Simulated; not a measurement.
**Response of GaIr to small distortions**

```xyz
2
Lattice="3.0040 0.0000 0.0000 0.0000 3.0040 0.0000 0.0000 0.0000 3.0040" Properties=species:S:1:pos:R:3 pbc="T T T"
Ga    0.0000    0.0000    0.0000
Ir    1.5020    1.5020    1.5020
```

Atom numbers follow the list: Ga1, Ir2.

Conventional cell: a = 3.004 Å, b = 3.004 Å, c = 3.004 Å, α = 90.00°, β = 90.00°, γ = 90.00°. Ga (atom 1) is surrounded by 8 Ir at 2.60 Å. Ir (atom 2) is surrounded by 8 Ga at 2.60 Å.

The geometry is COD entry 1523837, unchecked; take it as a test cell.

No spin–orbit coupling, which matters for the heavy atoms here.

All numbers below come from DFT, PBE, all-electron PAW with datasets made for the crystal, scalar-relativistic.

Numerical set-up: a Γ-centred 12×12×12 k mesh, Fermi–Dirac smearing of 0.05 eV, cutoff 300 eV (chosen by the program for this cell), no spin polarisation.

The unchanged cell is at 12.95 GPa, so energy changes include a term −P ΔV where the volume moves.

In a metal, stresses and small energies carry noise from the k mesh.

x, y and z are the Cartesian axes of the cell as listed; fractional coordinates follow a strain, and an engineering shear is twice the off-diagonal strain component.

Task: One change gave: energy change +23 meV/atom; stress change (xx, yy, zz, yz, xz, xy) 1.58, 1.58, 1.58, 4.86, 4.86, 4.86 GPa, compression positive. Which change was it?
A. atom 2 (Ir) moved by (0.0000, 0.0000, 0.0800) Å
B. x and y strained by +1 %, z held
C. equal xy, yz and zx engineering shear strains of -4 %

Result: C. For x and y strained by +1 %, z held: energy change -17 meV/atom; stress change (xx, yy, zz, yz, xz, xy) -5.75, -5.75, -4.35, 0.00, 0.00, 0.00 GPa, compression positive. For atom 2 (Ir) moved by (0.0000, 0.0000, 0.0800) Å: energy change +11 meV/atom; stress change (xx, yy, zz, yz, xz, xy) 0.81, 0.81, 0.25, 0.00, 0.00, 0.00 GPa, compression positive; change of the force on Ir2 (0.000, 0.000, -0.561) eV/Å.

Task: What force constant does this one finite step give for Ir2 along its displacement (all its periodic images move with it)?

Result: k = −ΔF·u/|u|² = 7.02 eV/Å², so the force pulls the atom back.

Cost: 4 timed runs behind this (inputs of 2 atoms) needed 24 to 64 s of wall time each, on one thread of Intel Xeon 6975P-C (Granite Rapids), where recorded. Launch command: `dft run input.yaml --threads 1 --pin off --max-ram 2048MiB --backend cpu --events-out ev --progress --plain --runs-dir out`. Some hosts were shared, and the program was a development build.
